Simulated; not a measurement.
# Al₂Ru: a line through a two-coordinate scan

The task here is to estimate one member of a computed series from the others.

Method: DFT PBE, scalar-relativistic, plane waves, PAW.

74 further runs of the same task are left out: 74 set aside as unsound or not needed.

### The structure to begin with

It takes space group Fddd (No. 70, orthorhombic). Conventional cell: a = 4.738 Å, b = 8.052 Å, c = 8.835 Å, α = 90.00°, β = 90.00°, γ = 90.00°. Al (site symmetry 2) has 5 Ru at 2.59 to 2.74 Å and 5 Al at 2.61 to 2.75 Å as nearest neighbours. Around Ru (site symmetry 222) lie 10 Al at 2.59 to 2.74 Å.

Coordinates:

```
Al Ru
1.0
     0.00000    4.02594    4.41735
     2.36875    0.00000    4.41735
     2.36875    4.02594    0.00000
Al Ru
4 2
Direct
  0.07901 0.42099 0.07901
  0.42099 0.07901 0.42099
  0.17099 0.82901 0.17099
  0.82901 0.17099 0.82901
  0.75000 0.75000 0.75000
  0.50000 0.50000 0.50000
```

It goes back to an entry of the Materials Project, which need not be the stable form.

It is the result of an earlier relaxation at this level (volume 14.04 Å³/atom; gap on the mesh: 0.09 eV).

### The scan

The energy is mapped over volume and the cell's shape.

First coordinate, volume per atom: 11 values from 12.919 to 15.165 Å³. Second coordinate, stretch along a over the lengths across it, relative to the relaxed cell: 11 values from 0.886 to 1.128.

Nothing else is relaxed (fractional coordinates fixed). Energies count from the relaxed crystal. Points are written as (first, second).

Set-up of the first run:

Contents of input.yaml:

```yaml
crystal:
  lattice:
    - [0.0, 3.8531968562, 4.2278047611]
    - [2.3791073143, 0.0, 4.2278047611]
    - [2.3791073143, 3.8531968562, 0.0]
  atoms:
    - { symbol: Al, position: [0.0790113813, 0.4209886187, 0.0790113813] }
    - { symbol: Al, position: [0.4209886187, 0.0790113813, 0.4209886187] }
    - { symbol: Al, position: [0.1709886187, 0.8290113813, 0.1709886187] }
    - { symbol: Al, position: [0.8290113813, 0.1709886187, 0.8290113813] }
    - { symbol: Ru, position: [0.75, 0.75, 0.75] }
    - { symbol: Ru, position: [0.5, 0.5, 0.5] }
basis:
  ecutwfc: 420
kpoints:
  mp_grid: { grid: [10, 10, 10] }
hamiltonian:
  xc: pbe
  pseudopotentials: { kind: paw, paw: { folder: soft_1 } }
scf:
  occupations: { method: gaussian, width: 0.03 }
output:
  forces: true
  stress: true
  eigenvalues: true
```

Run with:

```bash
$ dft run input.yaml --threads 4 --pin off --max-ram 8192MiB --backend cpu --events-out ev --progress --plain --runs-dir out
```

Steps of the session up to this table: Grid point (12.919 Å³, 1.049); The run at (13.143 Å³, 1.049); Grid point (13.368 Å³, 1.049); Grid point (13.593 Å³, 1.049); Point (13.817 Å³, 1.049); Grid point (14.042 Å³, 1.049); Grid point (14.491 Å³, 1.049); Point (14.716 Å³, 1.049); Point (14.941 Å³, 1.049); The run at (15.165 Å³, 1.049).

One of the session's tables, all rows but one given; the rest of the session is left out.

| volume per atom (Å³) | energy (meV/atom) | slope (meV/atom per Å³) | pressure (GPa) | band gap on the k-mesh (eV) | largest force on an atom (eV/Å) |
| --- | --- | --- | --- | --- | --- |
| 12.919 | 74 | −107 | 17.1 | 0.366 | 0.05 |
| 13.143 | 53 | −82 | 13.1 | 0.356 | 0.08 |
| 13.368 | 37 | −59 | 9.5 | 0.346 | 0.11 |
| 13.593 | 26 | −38 | 6.1 | 0.335 | 0.14 |
| 13.817 | 20 | −19 | 3.0 | 0.325 | 0.17 |
| 14.042 | 18 | −1 | 0.2 | 0.314 | 0.19 |
| 14.267 | 19 | 15 | −2.4 | 0.303 | 0.21 |
| 14.491 | ? | ? | ? | ? | ? |
| 14.716 | 33 | 44 | −7.0 | 0.281 | 0.25 |
| 14.941 | 44 | 56 | −9.0 | 0.269 | 0.27 |
| 15.165 | 58 | 68 | −10.8 | 0.258 | 0.29 |

**Question.** Estimate the row for volume per atom (Å³) = 14.491.

Worked estimate for «energy (meV/atom)». A straight line through the neighbours (14.267, 19) and (14.716, 33) gives 19 + (33 − 19) × (14.491 − 14.267) / (14.716 − 14.267) = 26; a parabola fitted to 4 rows on both sides gives 24.

**Answer.** energy (meV/atom): 24; slope (meV/atom per Å³): 30; pressure (GPa): −4.8; band gap on the k-mesh (eV): 0.292; largest force on an atom (eV/Å): 0.23. In «energy (meV/atom)» the line misses by +2 and the parabola by +0.

Energies count from the relaxed crystal. Rows without a step come from runs not printed here or follow by symmetry. Slopes come from the forces (and the stress, where the cell changes), not from differences of energies.

Caveats from the session: This is one cut through a surface in two coordinates; the map's lowest point lies off it.

Time and hardware: 13 timed runs behind this (inputs of 6 atoms) took 5.1 s to 12 min of wall time each (median 5.6 s), on 4 threads of Intel Xeon Platinum 8259CL (Skylake/Cascade Lake). Of these: PBE single point (10 runs), 5.1 to 7.3 s each; PBE cell relaxation, 25 s. This isn't a like-for-like benchmark. The hosts were shared with other jobs. The program was a development build.
